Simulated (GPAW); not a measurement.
# VClO (Pmmn) in GPAW: single point with PBEsol

Aim: the single point of VClO with PBEsol.

Everything below comes from runs of GPAW 26.7.0. Logs are shortened: lines on timing, memory, paths and dates and some standing lists are left out, and cuts for length are marked. The log counts tension as positive stress, the text compression.

## 1. The undisturbed crystal

Symmetry: Pmmn, No. 59, orthorhombic system. Conventional cell: a = 3.300 Å, b = 3.780 Å, c = 7.910 Å, α = 90.00°, β = 90.00°, γ = 90.00°. Around V (site symmetry mm2) lie 4 O at 1.97 to 2.08 Å. Around Cl (site symmetry mm2) lie 2 V at 2.36 Å. O (site symmetry mm2) is surrounded by 4 V at 1.97 to 2.08 Å.

## 2. Single point, PBEsol, collinear spin, ferromagnetic start (atoms moved at random, drawn with an rms of 0.05 Å)

run.py

```python
from ase import Atoms
from ase.dft.bandgap import bandgap
from ase.io import write
from ase.units import GPa
from ase.parallel import parprint
from gpaw import GPAW, PW, setup_paths

setup_paths.insert(0, '.')

atoms = Atoms(['V', 'V', 'Cl', 'Cl', 'O', 'O'],
              cell=[[3.3, 0.0, 0.0],
                    [0.0, 3.78, 0.0],
                    [0.0, 0.0, 7.91]],
              scaled_positions=[[0.500798, -0.006747, 0.881432],
                                [-0.00137, 0.50383, 0.106828],
                                [-0.007168, 0.002167, 0.66854],
                                [0.492644, 0.495008, 0.330099],
                                [-0.012325, -0.009269, 0.04936],
                                [0.529936, 0.503733, 0.954529]],
              pbc=True)
atoms.set_initial_magnetic_moments([2.0, 2.0, 0.0, 0.0, 0.0, 0.0])

calc = GPAW(mode=PW(800),
            xc='PBEsol',
            kpts={'size': (8, 7, 4), 'gamma': True},
            occupations={'name': 'fermi-dirac', 'width': 0.05},
            nbands=46,
            convergence={'density': 1e-05, 'energy': 1e-05},
            maxiter=150,
            txt='gpaw.txt')
atoms.calc = calc
energy = atoms.get_potential_energy()
forces = atoms.get_forces()
stress = atoms.get_stress()
calc.write('gs.gpw')
write('result.traj', atoms)
parprint(f'Energy: {energy:.6f} eV')
parprint('Forces (eV/A):')
parprint(forces.round(4))
parprint('Stress (GPa):', (stress / GPa).round(3))
parprint('Moments:', calc.get_magnetic_moments().round(3))
parprint('Fermi level:', round(calc.get_fermi_level(), 4), 'eV')
parprint(f'Gap: {bandgap(calc)[0]:.4f} eV, direct: {bandgap(calc, direct=True)[0]:.4f} eV')
```

Potentials or basis: PAW data sets generated in the run's folder for this functional, pw.

Launch:

```bash
$ gpaw-setup -f PBEsol Cl O V
$ OMP_NUM_THREADS=1 mpirun -n 4 gpaw python run.py
```

gpaw.txt:

```text
__  _  _
 | _ |_)|_||  |
 |__||  | ||/\| - 26.7.0

Input parameters:
  mode=PW(ecut=800.0),
  convergence={'density': 1e-05, 'energy': 1e-05},
  kpts=MonkhorstPack(size=(8, 7, 4), gamma=True),
  maxiter=150,
  nbands=46,
  occupations=Occupations(name='fermi-dirac', width=0.05),
  xc=XC(name='PBEsol')

Diagonalizing LCAO Hamiltonian
Converting LCAO to pw mode
   .-------.
  /|  OV   |
 * |       |
 | |       |
 | |       |
 | |     Cl|
 | |       |
 | |       |
 | |  Cl   |
 | |       |
 | .------VO
 |/       /
 *-------*

Atoms  # Å, Bohr magnetons
|   | symbol |         x |         y |        z |    initial magnetic moments |
|---|--------|-----------|-----------|----------|-----------------------------|
| 0 |      V |  1.652633 | -0.025504 | 6.972127 | ( 0.0000,  0.0000,  2.0000) |
| 1 |      V | -0.004521 |  1.904477 | 0.845009 | ( 0.0000,  0.0000,  2.0000) |
| 2 |     Cl | -0.023654 |  0.008191 | 5.288151 | ( 0.0000,  0.0000,  0.0000) |
| 3 |     Cl |  1.625725 |  1.871130 | 2.611083 | ( 0.0000,  0.0000,  0.0000) |
| 4 |      O | -0.040672 | -0.035037 | 0.390438 | ( 0.0000,  0.0000,  0.0000) |
| 5 |      O |  1.748789 |  1.904111 | 7.550324 | ( 0.0000,  0.0000,  0.0000) |

Unit cell  # Å
| periodic |        x |        y |        z |  lengths |    angles |
|----------|----------|----------|----------|----------|-----------|
|      yes | 3.300000 | 0.000000 | 0.000000 | 3.300000 | 90.000000 |
|      yes | 0.000000 | 3.780000 | 0.000000 | 3.780000 | 90.000000 |
|      yes | 0.000000 | 0.000000 | 7.910000 | 7.910000 | 90.000000 |

Number of symmetries: 1
Symmetry operations  # r_c * U_cc + t_c -> r_c
|   | kind |            matrix            |
|---|------|------------------------------|
| 0 |  E   |  1, 0, 0,  0, 1, 0,  0, 0, 1 |

BZ-sampling:
  Number of BZ points: 224
  Number of IBZ points: 114

  Monkhorst-Pack size: [8, 7, 4]
  Monkhorst-Pack shift: [0.0625, 0.0, 0.125]

K-points  # in reciprocal-cell coordinates
|     |                                coordinates |     weight |
|-----|--------------------------------------------|------------|
|   0 | (  0.00000000,   0.00000000,   0.00000000) | 0.00446429 |
|   1 | (  0.00000000,   0.00000000,   0.25000000) | 0.00892857 |
|   2 | (  0.00000000,   0.00000000,   0.50000000) | 0.00446429 |
|   3 | (  0.00000000,   0.14285714,  -0.25000000) | 0.00892857 |
|   4 | (  0.00000000,   0.14285714,   0.00000000) | 0.00892857 |
|   5 | (  0.00000000,   0.14285714,   0.25000000) | 0.00892857 |
|   6 | (  0.00000000,   0.14285714,   0.50000000) | 0.00892857 |
|   7 | (  0.00000000,   0.28571429,  -0.25000000) | 0.00892857 |
|   8 | (  0.00000000,   0.28571429,   0.00000000) | 0.00892857 |
|   9 | (  0.00000000,   0.28571429,   0.25000000) | 0.00892857 |
| ... |                                            |            |
| 113 | (  0.50000000,   0.42857143,   0.50000000) | 0.00892857 |

Plane wave coefficients: 5115
Cutoff: 800.0 eV

Spin-components: 2 (collinear spins)
Bands:           46
Projectors:      32
Spin-degeneracy: 1
Datatype:        complex128

Parallelization:
  kpt:    4
  domain: 1
  band:   1

Density:
  Valence electrons: 52.0
  Components: 2
  Grid points: [24 25 54]
  Charge: 0.0  # |e|

Potential:
  Grid points: [24 25 54]

species:
  V:
    name:    Vanadium
    Z:       23.0
    valence: 13
    core:    10
    charge:  0.0  # [|e|]
    compensation charges:
      type: gauss
      rc: 0.37  # [Å]
      lmax: 2
    cutoffs:
      filter: 2.14  # [Å]
      core: 0.96  # [Å]
    projectors
    | kind |    occ | energy [eV] | rcut [Å] |
    |------|--------|-------------|----------|
    |   3s |  2.000 |     -70.022 |    1.254 |
    |   4s |  2.000 |      -4.715 |    1.254 |
    |   3p |  6.000 |     -43.949 |    1.281 |
    |   4p |  0.000 |      -1.426 |    1.281 |
    |   3d |  3.000 |      -5.183 |    1.169 |
    |    d |        |      22.028 |    1.169 |

    Using partial waves for V as LCAO basis

  Cl:
    name:    Chlorine
    Z:       17.0
    valence: 7
    core:    10
    charge:  0.0  # [|e|]
    compensation charges:
      type: gauss
      rc: 0.25  # [Å]
      lmax: 2
    cutoffs:
      filter: 1.40  # [Å]
      core: 1.49  # [Å]
    projectors
    | kind |    occ | energy [eV] | rcut [Å] |
    |------|--------|-------------|----------|
    |   3s |  2.000 |     -20.615 |    0.794 |
    |   3p |  5.000 |      -8.561 |    0.794 |
    |    s |        |       6.597 |    0.794 |
    |    p |        |      18.651 |    0.794 |
    |    d |        |       0.000 |    0.794 |

    Using partial waves for Cl as LCAO basis

  O:
    name:    Oxygen
    Z:       8.0
    valence: 6
    core:    2
    charge:  0.0  # [|e|]
    compensation charges:
      type: gauss
      rc: 0.21  # [Å]
      lmax: 2
    cutoffs:
      filter: 1.17  # [Å]
      core: 0.83  # [Å]
    projectors
    | kind |    occ | energy [eV] | rcut [Å] |
    |------|--------|-------------|----------|
    |   2s |  2.000 |     -23.808 |    0.688 |
    |   2p |  4.000 |      -8.972 |    0.598 |
    |    s |        |       3.404 |    0.688 |
    |    p |        |      18.239 |    0.598 |
    |    d |        |       0.000 |    0.619 |

    Using partial waves for O as LCAO basis

Reference energy: -80725.619334  # eV

eigensolver:
  PPCG
  Converge bands: occupied
  niter=2

density mixing:
  MSR1-Mixer
  Pratt-step length: 0.05
  Maximum mixing coefficient: 0.75
  Old densities: 10
  SVD Regularization: 0.005
  Good broyden scale: 1.0
  Trust region scale: 1.0
  Backstep threshold: 4.0
  History deletion threshold: 6.0
  Fourier metric: weight=20.0, sigma=0.015

occupation numbers:
  Fermi-Dirac:
    width: 0.0500  # eV

poisson solver:
  ecut: 6400.0  # eV

xc functional:
  name: PBEsol with 2 nearest neighbor stencil

convergence criteria:
- Maximum integral of absolute [dens]ity change: 1e-05 electrons / valence electron
- Maximum [total energy] change in last 3 cyles: 1e-05 eV / valence electron
- Maximum integral of absolute [eigenst]ate change: 4e-08 eV^2 / valence electron
maximum number of iterations: 150

SCF iterations
|iter     | |      energy | eigst |  dens |  magmom |
|---------|-|-------------|-------|-------|---------|
|iter:   1| |  -46.190552 | +0.56 |       |  +4.0023|
|iter:   2| |  -45.308569 | -1.09 | -1.04 |  +4.0022|
|iter:   3| |  -47.187138 | -0.61 | -1.08 |  +4.0014|
|iter:   4| |  -43.998601 | -1.38 | -0.82 |  +3.9325|
|iter:   5| |  -43.513253 | -2.44 | -1.06 |  +3.8989|
|iter:   6| |  -43.553604 | -2.99 | -1.46 |  +3.9275|
|iter:   7| |  -43.614454 | -2.73 | -1.56 |  +3.9620|
|iter:   8| |  -43.633607 | -3.25 | -1.79 |  +3.9857|
|iter:   9| |  -43.634967 | -3.88 | -2.03 |  +3.9852|
|iter:  10| |  -43.637337 | -4.07 | -2.44 |  +3.9882|
|iter:  11| |  -43.637501 | -5.01 | -2.78 |  +3.9892|
|iter:  12| |  -43.637754c| -5.10 | -2.98 |  +3.9920|
|iter:  13| |  -43.637804c| -6.01 | -3.32 |  +3.9944|
|iter:  14| |  -43.637841c| -5.77 | -3.50 |  +3.9995|
|iter:  15| |  -43.637833c| -6.26 | -3.81 |  +3.9996|
|iter:  16| |  -43.637839c| -6.92 | -3.91 |  +3.9999|
|iter:  17| |  -43.637838c| -7.88c| -4.32 |  +4.0000|
|iter:  18| |  -43.637840c| -7.76c| -4.52 |  +4.0000|
|iter:  19| |  -43.637840c| -8.51c| -5.24c|  +4.0000|

Converged in 19 steps
Energy contributions relative to reference atoms: (reference = -80725.619334)

Energy contributions:
  Kinetic:          26.101543
  Coulomb:         -30.413361
  Zero:              0.718885
  External:          0.000000
  Xc:              -40.023698
  Entropy:          -0.042417
  Spinorbit:         0.000000
  ----------------------------
  Free energy:     -43.659048
  Extrapolated:    -43.637840

dipole moment: (28.313513, 4.689179, 0.049071)  # |e|*Ang

Total magnetic moment: (0.000000, 0.000000, 4.000021)

Local magnetic moments
|        x |        y |         z |
|----------|----------|-----------|
| 0.000000 | 0.000000 |  1.886274 |  # V    0
| 0.000000 | 0.000000 |  1.753208 |  # V    1
| 0.000000 | 0.000000 | -0.008565 |  # Cl   2
| 0.000000 | 0.000000 | -0.006745 |  # Cl   3
| 0.000000 | 0.000000 | -0.025603 |  # O    4
| 0.000000 | 0.000000 | -0.027281 |  # O    5

Fermi level: 4.901
Eigenvalues  # (at kpt = [0.000, 0.000, 0.000])
| band index |      eig [eV] | occ [0-1] |      eig [eV] | occ [0-1] |
|------------|---------------|-----------|---------------|-----------|
|          0 |       -60.633 |     1.000 |       -58.796 |     1.000 |
|        ... |               |           |               |           |
|         18 |         1.076 |     1.000 |         1.239 |     1.000 |
|         19 |         1.346 |     1.000 |         1.449 |     1.000 |
|         20 |         1.402 |     1.000 |         1.507 |     1.000 |
|         21 |         1.686 |     1.000 |         1.795 |     1.000 |
|         22 |         1.769 |     1.000 |         1.890 |     1.000 |
|         23 |         2.157 |     1.000 |         2.191 |     1.000 |
|         24 |         3.685 |     1.000 |         5.679 |     0.000 |
|         25 |         4.086 |     1.000 |         6.051 |     0.000 |
|         26 |         4.348 |     1.000 |         6.321 |     0.000 |
|         27 |         4.633 |     0.995 |         6.806 |     0.000 |
|         28 |         5.400 |     0.000 |         6.949 |     0.000 |
|         29 |         5.863 |     0.000 |         7.450 |     0.000 |
|         30 |         6.504 |     0.000 |         7.595 |     0.000 |
|         31 |         6.819 |     0.000 |         7.759 |     0.000 |
|         32 |         6.924 |     0.000 |         7.872 |     0.000 |
|         33 |         7.316 |     0.000 |         8.259 |     0.000 |
|        ... |               |           |               |           |
|         45 |        17.601 |     0.000 |        18.043 |     0.000 |

No gap
No difference between direct/indirect transitions

Forces  # eV/Ang
|        x |        y |        z |
|----------|----------|----------|
| -0.25232 |  0.25285 |  0.17456 |  # V    0
|  0.46800 | -0.40354 |  0.87473 |  # V    1
|  0.12415 | -0.00843 |  0.32346 |  # Cl   2
|  0.15798 |  0.00710 | -0.72631 |  # Cl   3
|  0.40845 |  0.65273 | -0.19011 |  # O    4
| -0.90626 | -0.50091 | -0.45642 |  # O    5

Stress tensor  # eV/Ang^3
|         x |         y |         z |
|-----------|-----------|-----------|
|  0.010980 | -0.000357 | -0.012335 |
| -0.000357 |  0.002564 |  0.001258 |
| -0.012335 |  0.001258 |  0.017372 |

# Writing to gs.gpw (mode='')
```

It took 3.8 min on 4 MPI ranks of Intel Xeon 6975P-C (Granite Rapids), shared host; peak memory 0.5 GiB.

Results:

```yaml
Free_energy: -43.6590 eV
Pressure: -1.7 GPa
Largest_force: 1.132 eV/Å
Band_gap_on_the_k_mesh: none (metal or under the smearing width)
Net_moment: 4.00 μB per cell
Site_moments: V +1.89, +1.75; Cl -0.01; O -0.03 μB
```

Forces on the atoms (eV/Å):
```
V   -0.252  0.253  0.175
V    0.468 -0.404  0.875
Cl   0.124 -0.008  0.323
Cl   0.158  0.007 -0.726
O    0.408  0.653 -0.190
O   -0.906 -0.501 -0.456
```

Stress tensor (GPa, compression positive):
```
-1.76  0.06  1.98
 0.06 -0.41 -0.20
 1.98 -0.20 -2.78
```

Levels at points of the mesh, in eV from the Fermi level:
Spin up:
```
           k point  band 24  band 25  band 26  band 27  band 28  band 29  band 30  band 31  band 32  band 33
(0.00, 0.00, 0.00)    -2.74    -1.22    -0.82    -0.55    -0.27     0.50     0.96     1.60     1.92     2.02
(0.00, 0.00, 0.50)    -2.85    -1.21    -0.81    -0.53    -0.27     0.43     1.03     1.55     1.93     2.04
(0.50, 0.00, 0.00)    -2.77    -0.46    -0.27    -0.24    -0.17     0.14     0.43     1.63     1.69     1.88
(0.50, 0.00, 0.50)    -2.77    -0.46    -0.29    -0.26    -0.18     0.13     0.45     1.50     1.61     2.06
```
Spin down:
```csv
k point,band 21,band 22,band 23,band 24,band 25,band 26,band 27,band 28
"(0.00, 0.00, 0.00)",-3.39,-3.11,-3.01,-2.71,0.78,1.15,1.42,1.91
"(0.00, 0.00, 0.50)",-3.47,-3.27,-2.99,-2.81,0.78,1.21,1.39,1.89
"(0.50, 0.00, 0.00)",-3.96,-3.88,-3.00,-2.65,1.18,1.54,1.83,1.88
"(0.50, 0.00, 0.50)",-4.07,-3.94,-3.00,-2.65,1.20,1.54,1.80,1.87
```

Caveat: semilocal functionals often make such compounds metallic where correlation or magnetic order opens a gap, which also shifts bond lengths.
